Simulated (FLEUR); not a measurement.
# Li2S (Fm-3m) in FLEUR: notebook

The runs below take Li2S through single point, with PBE.

All numbers are computed with FLEUR MaX-R8.1 (later development tree); they aren't measurements. Logs are shortened: lines on timing, memory, paths and dates and some standing lists are left out, and cuts for length are marked.

### Step 1. Starting point

It takes space group Fm-3m (No. 225, cubic). The conventional cell has a = 5.689 Å, b = 5.689 Å, c = 5.689 Å, α = 90.00°, β = 90.00°, γ = 90.00°. Around S (site symmetry m-3m) lie 8 Li at 2.46 Å. Around Li (site symmetry -43m) lie 4 S at 2.46 Å.

### Step 2. Single point, PBE

Contents of inp.xml:

```xml
<?xml version="1.0" encoding="UTF-8" standalone="no"?>
<fleurInput fleurInputVersion="0.39">
   <comment>
      Li2S                                                                                                
   </comment>
   <calculationSetup>
      <cutoffs Kmax="4.38" Gmax="13.6" GmaxXC="13.6" numbands="0"/>
      <scfLoop itmax="60" minDistance="0.00001" maxIterBroyd="15" imix="Anderson" alpha="0.05" precondParam="0.0" spinf="2.0" sdNocoIR="T"/>
      <coreElectrons ctail="T" frcor="F" kcrel="0" coretail_lmax="0"/>
      <xcFunctional name="pbe" relativisticCorrections="F"/>
      <magnetism jspins="1"/>
      <soc l_soc="F" theta="0.0" phi="0.0" spav="F"/>
      <expertModes spex="0" secvar="F"/>
      <geometryOptimization l_f="T" forcealpha="1.0" forcemix="BFGS" epsdisp="0.0005" epsforce="0.0002"/>
      <ldaU l_linMix="F" mixParam="0.05" spinf="1.0"/>
   </calculationSetup>
   <cell>
      <bzIntegration valenceElectrons="12.0" mode="hist" fermiSmearingEnergy="0.00183747">
         <kPointListSelection listName="default-1"/>
         <!-- k-points included here -->
         <xi:include xmlns:xi="http://www.w3.org/2001/XInclude" href="kpts.xml"> </xi:include>
      </bzIntegration>
      <!-- symmetry operations included here -->
      <xi:include xmlns:xi="http://www.w3.org/2001/XInclude" href="sym.xml"> </xi:include>
      <bulkLattice scale="1.0">
         <bravaisMatrix>
            <row-1>    0.0000000000000000     5.3753259614247000     5.3753259614247000</row-1>
            <row-2>    5.3753259614247000     0.0000000000000000     5.3753259614247000</row-2>
            <row-3>    5.3753259614247000     5.3753259614247000     0.0000000000000000</row-3>
         </bravaisMatrix>
      </bulkLattice>
   </cell>
   <atomSpecies>
      <species name="Sulfur (S)" element="S" atomicNumber="16">
         <mtSphere radius="2.24" gridPoints="763" logIncrement="0.015"/>
         <atomicCutoffs lmax="9" lnonsphr="7"/>
         <electronConfig flipSpins="F">
            <coreConfig>(1s1/2) (2s1/2) (2p1/2) (2p3/2)</coreConfig>
            <valenceConfig>(3s1/2) (3p1/2) (3p3/2)</valenceConfig>
            <stateOccupation state="(3p1/2)" spinUp="0.666667" spinDown="0.666667"/>
            <stateOccupation state="(3p3/2)" spinUp="1.333333" spinDown="1.333333"/>
         </electronConfig>
         <energyParameters s="3" p="3" d="3" f="4"/>
         <lo type="SCLO" l="0" n="3" eDeriv="2"/>
         <lo type="SCLO" l="1" n="3" eDeriv="2"/>
         <lo type="SCLO" l="2" n="3" eDeriv="2"/>
         <lo type="SCLO" l="3" n="4" eDeriv="2"/>
      </species>
      <species name="Lithium (Li)" element="Li" atomicNumber="3">
         <mtSphere radius="1.94" gridPoints="661" logIncrement="0.015"/>
         <atomicCutoffs lmax="8" lnonsphr="6"/>
         <electronConfig flipSpins="F">
            <coreConfig></coreConfig>
            <valenceConfig>(1s1/2) (2s1/2)</valenceConfig>
            <stateOccupation state="(2s1/2)" spinUp="0.500000" spinDown="0.500000"/>
         </electronConfig>
         <energyParameters s="2" p="2" d="3" f="4"/>
         <lo type="SCLO" l="0" n="1" eDeriv="0"/>
         <lo type="SCLO" l="1" n="2" eDeriv="2"/>
         <lo type="SCLO" l="2" n="3" eDeriv="2"/>
      </species>
   </atomSpecies>
   <atomGroups>
      <atomGroup species="Sulfur (S)">
         <relPos label="                   1">.0000000000 .0000000000 .0000000000</relPos>
         <force calculate="T" relaxXYZ="TTT"/>
      </atomGroup>
      <atomGroup species="Lithium (Li)">
         <relPos label="                   2">-1.000/4.000 -1.000/4.000 -1.000/4.000</relPos>
         <relPos label="                   3">1.000/4.000 1.000/4.000 1.000/4.000</relPos>
         <force calculate="T" relaxXYZ="TTT"/>
      </atomGroup>
   </atomGroups>
   <output dos="F" band="F" slice="F">
      <checks vchk="F" cdinf="F"/>
      <bandDOS minEnergy="-.5*Htr" maxEnergy="0.5*Htr" sigma="0.015" storeEVData="T"/>
      <vacuumDOS vacdos="F" integ="F" star="F" nstars="0" locx1="0.0" locy1="0.0" locx2="0.0" locy2="0.0" nstm="0" tworkf="0.0"/>
      <unfoldingBand unfoldBand="F" supercellX="1" supercellY="1" supercellZ="1"/>
      <plotting iplot="0" polar="F">
         <plot TwoD="T" vec1="  1.0  0.0  0.0" vec2="  0.0  1.0  0.0" vec3="  0.0  0.0  1.0" zero="  0.0  0.0  0.0" file="plot"/>
      </plotting>
      <chargeDensitySlicing numkpt="0" minEigenval="0.0" maxEigenval="0.0" nnne="0" pallst="F"/>
      <specialOutput eonly="F"/>
      <moessbauerParams electricFieldGradient="T" isomerShift="T" coreHyperfine="T" valenceHyperfine="T"/>
      <magneticCircularDichroism mcd="F" energyLo="-10.0" energyUp="0.0"/>
   </output>
  <!-- We include the file relax.xml here to enable relaxations (see documentation) -->
  <xi:include xmlns:xi="http://www.w3.org/2001/XInclude" href="relax.xml"> <xi:fallback/> </xi:include>
</fleurInput>
```

Contents of crystal.txt:

```
Li2S
&input cartesian=F /
0.0000000000  2.8445000000  2.8445000000
2.8445000000  0.0000000000  2.8445000000
2.8445000000  2.8445000000  0.0000000000
1.8897261246
1.0 1.0 1.0

3
16 0.0000000000  0.0000000000  0.0000000000
3 0.7500000000  0.7500000000  0.7500000000
3 0.2500000000  0.2500000000  0.2500000000

&kpt div1=8 div2=8 div3=8 gamma=T /
```

Potentials or basis: all-electron, FLAPW.

Started as:

```console
$ inpgen -f crystal.txt -profile fastHighL
$ # inp.xml edited to the form shown
$ fleur_MPI
```

Log:

```text
Welcome to FLEUR        (www.flapw.de)
      MaX-Release 8.1          (www.max-centre.eu)

 ========== k-point set info ==========
 Selected k-point list: default-1
 k-point list type: mesh
 8 x 8 x 8
 Number of k points: 29

 ------------Calculation Setup---------------------------
 Number of MPI-tasks      :            1
 Number of PE/node        :            1
 Number of OMP-threads    :            1
 Most efficient MPI parallelization for:
           1          29
 Additional eigenvalue parallelization possible
 Number of basis functions:          543
 Approximate size of matrices (H+S) per k-point:         0.004 GB
 --------------------------------------------------------
Nuclear radius smaller than smallest radial mesh point for atom type 2 -- skipping its core isomer shift
Nuclear radius smaller than smallest radial mesh point for atom type 2 -- skipping its isomer shift
 Iteration:     1   Distance:       5.57693632 me/bohr^3
Nuclear radius smaller than smallest radial mesh point for atom type 2 -- skipping its core isomer shift
Nuclear radius smaller than smallest radial mesh point for atom type 2 -- skipping its isomer shift
 Iteration:     2   Distance:       5.01932947 me/bohr^3
Nuclear radius smaller than smallest radial mesh point for atom type 2 -- skipping its core isomer shift
Nuclear radius smaller than smallest radial mesh point for atom type 2 -- skipping its isomer shift
 Iteration:     3   Distance:       2.13151069 me/bohr^3
Nuclear radius smaller than smallest radial mesh point for atom type 2 -- skipping its core isomer shift
Nuclear radius smaller than smallest radial mesh point for atom type 2 -- skipping its isomer shift
 Iteration:     4   Distance:       0.67018771 me/bohr^3
Nuclear radius smaller than smallest radial mesh point for atom type 2 -- skipping its core isomer shift
Nuclear radius smaller than smallest radial mesh point for atom type 2 -- skipping its isomer shift
 Iteration:     5   Distance:       0.44276601 me/bohr^3
Nuclear radius smaller than smallest radial mesh point for atom type 2 -- skipping its core isomer shift
Nuclear radius smaller than smallest radial mesh point for atom type 2 -- skipping its isomer shift
 Iteration:     6   Distance:       0.10933564 me/bohr^3
Nuclear radius smaller than smallest radial mesh point for atom type 2 -- skipping its core isomer shift
Nuclear radius smaller than smallest radial mesh point for atom type 2 -- skipping its isomer shift
 Iteration:     7   Distance:       0.04021444 me/bohr^3
Nuclear radius smaller than smallest radial mesh point for atom type 2 -- skipping its core isomer shift
Nuclear radius smaller than smallest radial mesh point for atom type 2 -- skipping its isomer shift
 Iteration:     8   Distance:       0.01392483 me/bohr^3
Nuclear radius smaller than smallest radial mesh point for atom type 2 -- skipping its core isomer shift
Nuclear radius smaller than smallest radial mesh point for atom type 2 -- skipping its isomer shift
 Iteration:     9   Distance:       0.00613648 me/bohr^3
Nuclear radius smaller than smallest radial mesh point for atom type 2 -- skipping its core isomer shift
Nuclear radius smaller than smallest radial mesh point for atom type 2 -- skipping its isomer shift
 Iteration:    10   Distance:       0.00044543 me/bohr^3
Nuclear radius smaller than smallest radial mesh point for atom type 2 -- skipping its core isomer shift
Nuclear radius smaller than smallest radial mesh point for atom type 2 -- skipping its isomer shift
 Iteration:    11   Distance:       0.00093971 me/bohr^3
Nuclear radius smaller than smallest radial mesh point for atom type 2 -- skipping its core isomer shift
Nuclear radius smaller than smallest radial mesh point for atom type 2 -- skipping its isomer shift
 Iteration:    12   Distance:       0.00007497 me/bohr^3
Nuclear radius smaller than smallest radial mesh point for atom type 2 -- skipping its core isomer shift
Nuclear radius smaller than smallest radial mesh point for atom type 2 -- skipping its isomer shift
 Iteration:    13   Distance:       0.00002871 me/bohr^3
Nuclear radius smaller than smallest radial mesh point for atom type 2 -- skipping its core isomer shift
Nuclear radius smaller than smallest radial mesh point for atom type 2 -- skipping its isomer shift
 Iteration:    14   Distance:       0.00000291 me/bohr^3
Nuclear radius smaller than smallest radial mesh point for atom type 2 -- skipping its core isomer shift
Nuclear radius smaller than smallest radial mesh point for atom type 2 -- skipping its isomer shift

 ********************************************************************
 Run finished successfully
 Stop message:
   Structural relaxation: Done
 ********************************************************************
```

Wall time 50 s (1 thread of Intel Xeon Platinum 8259CL at 2.50GHz (Skylake/Cascade Lake), shared host); peak memory 0.07 GiB.

What came out:

```yaml
Free_energy: -11276.1507 eV
Band_gap_on_the_k_mesh: 3.39 eV, indirect (least direct gap 4.29 eV)
Valence_electrons_inside_the_program's_atomic_spheres: S 4.73; Li 2.23 (radii S 2.24, Li 1.94 bohr)
```

Core levels (eV from the Fermi level):
| atom | levels |
| --- | --- |
| 1 S | 1s1/2 -2397.1, 2s1/2 -203.3, 2p1/2 -148.9, 2p3/2 -147.6 |

### Step 3. Single point, PBE (atoms moved at random, drawn with an rms of 0.05 Å)

Edit inp.xml of step 2 so:

```diff
@@ -34,3 +34,3 @@
       <species name="Sulfur (S)" element="S" atomicNumber="16">
-         <mtSphere radius="2.24" gridPoints="763" logIncrement="0.015"/>
+         <mtSphere radius="2.24" gridPoints="747" logIncrement="0.016"/>
          <atomicCutoffs lmax="9" lnonsphr="7"/>
@@ -49,3 +49,3 @@
       <species name="Lithium (Li)" element="Li" atomicNumber="3">
-         <mtSphere radius="1.94" gridPoints="661" logIncrement="0.015"/>
+         <mtSphere radius="1.94" gridPoints="649" logIncrement="0.015"/>
          <atomicCutoffs lmax="8" lnonsphr="6"/>
@@ -64,3 +64,3 @@
       <atomGroup species="Sulfur (S)">
-         <relPos label="                   1">.0000000000 .0000000000 .0000000000</relPos>
+         <relPos label="                   1">.0003060000 -.0040200000 .0157190000</relPos>
          <force calculate="T" relaxXYZ="TTT"/>
@@ -68,4 +68,7 @@
       <atomGroup species="Lithium (Li)">
-         <relPos label="                   2">-1.000/4.000 -1.000/4.000 -1.000/4.000</relPos>
-         <relPos label="                   3">1.000/4.000 1.000/4.000 1.000/4.000</relPos>
+         <relPos label="                   2">-.2626480000 -.2513300000 -.2507540000</relPos>
+         <force calculate="T" relaxXYZ="TTT"/>
+      </atomGroup>
+      <atomGroup species="Lithium (Li)">
+         <relPos label="                   3">.2484760000 .2582590000 .2447940000</relPos>
          <force calculate="T" relaxXYZ="TTT"/>
```

Contents of crystal.txt:

```
Li2S
&input cartesian=F /
0.0000000000  2.8445000000  2.8445000000
2.8445000000  0.0000000000  2.8445000000
2.8445000000  2.8445000000  0.0000000000
1.8897261246
1.0 1.0 1.0

3
16 0.0003060000  -0.0040200000  0.0157190000
3 0.7373520000  0.7486700000  0.7492460000
3 0.2484760000  0.2582590000  0.2447940000

&kpt div1=8 div2=8 div3=8 gamma=T /
```

Potentials or basis: all-electron, FLAPW.

Started as:

```console
$ inpgen -f crystal.txt -profile fastHighL
$ # inp.xml edited to the form shown
$ fleur_MPI
```

Run time: 22 min. Hardware: 1 thread of Intel Xeon Platinum 8259CL at 2.50GHz (Skylake/Cascade Lake), shared host; peak memory 0.23 GiB.

It converged, with:

```yaml
Free_energy: -11276.1357 eV
Largest_force: 0.283 eV/Å
Band_gap_on_the_k_mesh: 3.33 eV, indirect (least direct gap 4.24 eV)
Valence_electrons_inside_the_program's_atomic_spheres: S 4.73; Li 2.23 (radii S 2.24, Li 1.94 bohr)
```

Forces in eV/Å, atoms in the order of the input:
```
S   -0.093 -0.267  0.012
Li   0.072  0.166  0.086
Li   0.021  0.100 -0.097
```

Levels at points of the mesh, in eV from the valence-band top:
```csv
k point,band 4,band 5,band 6,band 7,band 8,band 9
"(0.00, 0.00, 0.00)",-0.10,-0.06,0.00,4.24,6.16,6.19
"(0.00, 0.00, 0.50)",-2.93,-0.61,-0.51,6.06,6.44,6.58
"(0.00, 0.50, 0.00)",-2.94,-0.60,-0.50,6.04,6.50,6.63
"(0.00, 0.50, 0.50)",-2.22,-1.48,-1.46,3.34,6.99,11.08
"(0.50, 0.00, 0.00)",-2.94,-0.59,-0.51,6.04,6.50,6.63
"(0.50, 0.00, 0.50)",-2.22,-1.49,-1.46,3.35,7.02,11.06
"(0.50, 0.50, 0.00)",-2.22,-1.51,-1.43,3.33,6.99,11.07
"(0.50, 0.50, 0.50)",-2.93,-0.60,-0.55,6.08,6.43,6.51
```

Core levels (eV from the Fermi level):
| atom | levels |
| --- | --- |
| 1 S | 1s1/2 -2397.1, 2s1/2 -203.3, 2p1/2 -148.9, 2p3/2 -147.6 |

A k mesh can miss the band edges.
